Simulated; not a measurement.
## Li₈TeO₆ — field gradients at the nuclei

The cell is a computed structure from the Materials Project (it need not be an observed phase), ions relaxed with PBE at fixed cell.

Space group R-3:H (No. 148); a = 5.6074, c = 15.9521 Å, γ = 120.00°.

| site | Wyckoff | site symmetry | x | y | z |
| --- | --- | --- | --- | --- | --- |
| Li1 | 18f | 1 | 0.0375 | 0.3532 | 0.4543 |
| Li4 | 6c | 3. | 0.0000 | 0.0000 | 0.6496 |
| Te | 3a | -3. | 0.0000 | 0.0000 | 0.0000 |
| O | 18f | 1 | 0.0229 | 0.3417 | 0.5824 |

One atom of each set is listed; the run and its k-mesh use a cell of 15 atoms with edges of 6.23, 6.23, 6.23 Å.

All values are calculated (DFT, PBE, plane waves and PAW, scalar-relativistic, 420 eV cutoff, Γ-centred 5×5×5 k-points, Fermi–Dirac smearing 0.02 eV), not measured.

C_Q = eQV_zz/h, which is 24.18 MHz for Q = 1 b and V_zz = 10²¹ V/m²; η = (V_xx − V_yy)/V_zz.

Li-6: I = 1, Q = -0.8080 mb; 17O: I = 5/2, Q = -25.58 mb. Quadrupole moments are those of Pyykkö's year-2017 table.

(1) Which values are expected at the nuclei?

Results:

(1) 

```
site  atoms                                               first shell  V_xx, V_yy, V_zz (10²¹ V/m²)     η  C_Q (MHz)
 Li1      6                    4 O at 1.90–2.05 Å; also 1 O at 3.28 Å           0.019, 0.089, -0.11  0.65      0.002
 Li4      2              6 O at 2.14–2.55 Å; also 6 Li at 2.51–2.79 Å         -0.038, -0.038, 0.077  0.00     -0.001
  Te      1                                             6 O at 2.23 Å          0.009, 0.009, -0.019  0.00          –
   O      6  6 Li at 1.90–2.55 Å, 1 Te at 2.23 Å; also 1 Li at 3.28 Å            -1.81, -2.60, 4.41  0.18      -2.73
```

An axis of threefold or higher order runs through Li4 and Te, so V_zz lies along it and η is zero.

Te has no stable isotope with a ground-state quadrupole moment in the table, so no C_Q is given.

Without spin–orbit coupling the gradients at and beside Te can be off by some per cent, at some sites by more. With these PAW files V_zz is typically within 2 to 3 % of all-electron values, but misses above 10 % occur on Li.

The relaxation (4 steps) took 24 s of wall time (24 s of CPU time) and 0.61 GiB at its peak, on 1 thread of Intel Xeon 6975P-C (Granite Rapids) (x86_64; 48 cores open to the job, memory cap 2.5 GiB, no GPU), a shared host with a load of 0.5 a core.
